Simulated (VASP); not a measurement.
# SiO₂: on-the-fly training of a machine-learned force field

SiO₂, P4_12_12 (no. 92), 24 atoms in the cell. PBE, machine-learned force field (on-the-fly training); PAW potentials Si, O (PBE set).

Atoms in the training cell: 24; Temperature the field is meant for (K): 900; Ensemble of the training: NVT, Langevin, temperature ramp.

## Input

INCAR:
```
SYSTEM = SiO2
PREC = Normal
ENCUT = 520
EDIFF = 1E-6
ISMEAR = 0
SIGMA = 0.05
ALGO = Normal
LREAL = Auto
LASPH = .True.
NELM = 80
NELMIN = 4
LWAVE = .False.
LCHARG = .False.
GGA = PE
KPAR = 4
NCORE = 2
IBRION = 0
NSW = 3000
POTIM = 1.5
TEBEG = 450
TEEND = 1170
ISYM = 0
MDALGO = 3
LANGEVIN_GAMMA = 10 10
ISIF = 2
RANDOM_SEED = 73890 0 0
ML_LMLFF = .True.
ML_MODE = train
NWRITE = 0
ML_MCONF = 600
ML_MB = 1200
```

KPOINTS:
```
k-points
0
Monkhorst-Pack
  2 2 2
```

POSCAR:
```
SiO2
1.0
    4.982000000000      4.982000000000      0.000000000000
   -4.982000000000      4.982000000000      0.000000000000
    0.000000000000      0.000000000000      6.963000000000
Si O
8 16
Direct
    0.487196163664      0.697884109371      0.747859874002
    0.009372692316      0.205339120601      0.750945337349
    0.692976441133     -0.001397830398      0.506451923918
    0.212516662899      0.491798388596      0.489372437191
    0.503864435268      0.314375164358      0.251748233007
   -0.010934349871      0.808896366818      0.239976510354
    0.292242015753      0.000850756348     -0.006146603806
    0.801922383571      0.496287849605     -0.005079114675
    0.179143828585      0.070740414375      0.807712107959
    0.664228309018      0.563850201347      0.820377925680
    0.424150126339      0.179569055444      0.071543539500
    0.923647100024      0.667202347928      0.068456037652
    0.813587737969      0.930201000535      0.323806973136
    0.328686998173      0.445517294495      0.328044818232
    0.557818463530      0.841988881344      0.562376534877
    0.068671797748      0.328383677875      0.554735749347
    0.428844119499      0.828185310070      0.936419534958
    0.929119958390      0.339878542990      0.918660178690
    0.821264014084      0.065143868271      0.690613681938
    0.346384706559      0.579431513868      0.683661377674
    0.578360595805      0.171654047426      0.422902843292
    0.075919918232      0.680233295751      0.424712931795
    0.172689089146      0.930525309163      0.183379603557
    0.668565162802      0.433069888719      0.180218594818
```

Commands:
```
cat potpaw_PBE.64/Si/POTCAR potpaw_PBE.64/O/POTCAR > POTCAR
# POSCAR: the crystal's sites, moved at random by about 0.06 A along each axis
mpirun -np 8 vasp_std > vasp.out
cp ML_ABN ../ML_AB.train
```

## Result

- MD steps with a DFT calculation: 112
- MD steps: 3000
- Force error on the training data while learning (meV/Å): 33.9
- Energy error on the training data while learning (meV/atom): 0.412
- Last threshold of the force error (eV/Å): 0.0262

Errors on the training data as learning went on:

| MD step | Energy (meV/atom) | Forces (meV/Å) | Stress (kbar) |
|---|---|---|---|
| 1 | 0.619 | 491.0 | 231.20 |
| 3 | 0.323 | 99.4 | 0.45 |
| 5 | 0.259 | 48.6 | 0.82 |
| 7 | 0.437 | 50.0 | 1.11 |
| 9 | 0.494 | 46.6 | 0.95 |
| 11 | 0.359 | 44.1 | 0.91 |
| 19 | 0.276 | 44.9 | 0.88 |
| 123 | 0.312 | 32.0 | 0.59 |
| 287 | 0.336 | 30.3 | 0.57 |
| 1110 | 0.313 | 31.9 | 0.63 |
| 1376 | 0.334 | 31.8 | 0.61 |
| 1555 | 0.327 | 33.3 | 0.63 |
| 1686 | 0.349 | 33.8 | 0.63 |
| 1803 | 0.384 | 34.3 | 0.67 |
| 2339 | 0.387 | 33.9 | 0.67 |
| 2829 | 0.393 | 33.9 | 0.67 |
| 2990 | 0.412 | 33.9 | 0.69 |

DFT calculations in each fifth of the run: 34, 10, 37, 11, 20.

ML_LOGFILE:
```
ML_LOGFILE 0.2.5

* MEMORY INFORMATION ********************

Estimated memory consumption for ML force field generation (MB):

Persistent allocations for force field  :    178.6
|
|-- CMAT for basis  :     26.2
|-- SINV for basis  :      6.6
|-- FMAT for basis  :    121.4
|-- DESC for basis  :      3.1
|-- DESC product matrix  :      3.3

Persistent allocations for ab initio data     :      1.3
|
|-- Ab initio data  :      1.3
|-- Ab initio data (new)  :      0.1

Temporary allocations for sparsification  :     62.4
|
|-- SVD matrices  :     62.3

Other temporary allocations  :     25.5
|
|-- Descriptors  :      7.0
|-- Regression  :     11.0
|-- Prediction  :      7.4

Total memory consumption  :    274.3

********************

* MACHINE LEARNING SETTINGS ********************

General settings
------------------------------------------------------------
Machine learning operation mode in strings (supertag)  :         train (I) ML_MODE
Machine learning operation mode  :             0     ML_ISTART
Machine learning force field type  :        kernel     ML_TYPE
Controls the verbosity of the output at each MD step when machine learning is used  :             1     ML_OUTPUT_MODE
[... 443 lines left out ...]

Program part                                         system clock (sec)       cpu time (sec)
---------------------------------------------------|--------------------|-------------------
Setup (file I/O, parameters,...)                   |              0.296 |              0.270
Descriptor and design matrix                       |             20.988 |             20.533
Sparsification of configurations                   |              5.580 |              5.507
Regression                                         |              6.283 |              6.205
Prediction                                         |            127.738 |            125.840
---------------------------------------------------|--------------------|-------------------
TOTAL                                              |            160.885 |            158.355

********************
```

Limits: These errors are on the data that the field was fitted to, not on fresh structures.

VASP 6.6.1 took 1755 s on 8 cores (Intel Xeon Platinum 8488C (Sapphire Rapids)), a shared host.
